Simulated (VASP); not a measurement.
ScS:

```
Sc S
1.0
     0.00000    2.58300    2.58300
     2.58300    0.00000    2.58300
     2.58300    2.58300    0.00000
Sc S
1 1
Direct
  0.50000 0.50000 0.50000
  0.00000 0.00000 0.00000
```

| Property | Result |
| --- | --- |
| Program | VASP 6.6.1 |
| Task | relaxation of cell and atoms |
| Functional | PBE |
| Potentials or basis | VASP PAW PBE potentials, release 64 (Sc_sv, S) |
| Cutoff | 520 eV |
| k mesh | 15 × 15 × 15 |
| Occupations | gaussian, width 0.1 eV |
| Spin | no spin polarisation |

At the start: pressure 3.4 GPa; volume 17.23 Å³/atom.

Problem. How do energy, volume and symmetry change on relaxing?

Solution. Over 3 steps the energy falls by 5.8 meV/atom and the volume is 17.79 Å³/atom (+3.3 %); space group Fm-3m (No. 225, to 0.05 Å).

Step by step:
```tsv
step	energy change (eV)	largest force (eV/Å)	pressure (GPa)	volume (Å³)
1	0.0000	0.0000	3.41	34.47
2	-0.0069	0.0000	-1.99	36.33
3	-0.0116	0.0000	-0.01	35.59
```

Final structure:
```yaml
crystal:
  lattice:
    - [0.00000, 2.61073, 2.61073]
    - [2.61073, 0.00000, 2.61073]
    - [2.61073, 2.61073, 0.00000]
  atoms:
    - { symbol: Sc, position: [0.50000, 0.50000, 0.50000] }
    - { symbol: S, position: [0.00000, 0.00000, 0.00000] }
```

Cost: the PBE cell relaxation behind this (2 atoms in its input) took 63 s on one MPI rank of Intel Xeon Platinum 8488C (Sapphire Rapids). Launch command: `mpirun -np 1 vasp_std > vasp.out`. The host was shared with other jobs, which can slow a run.
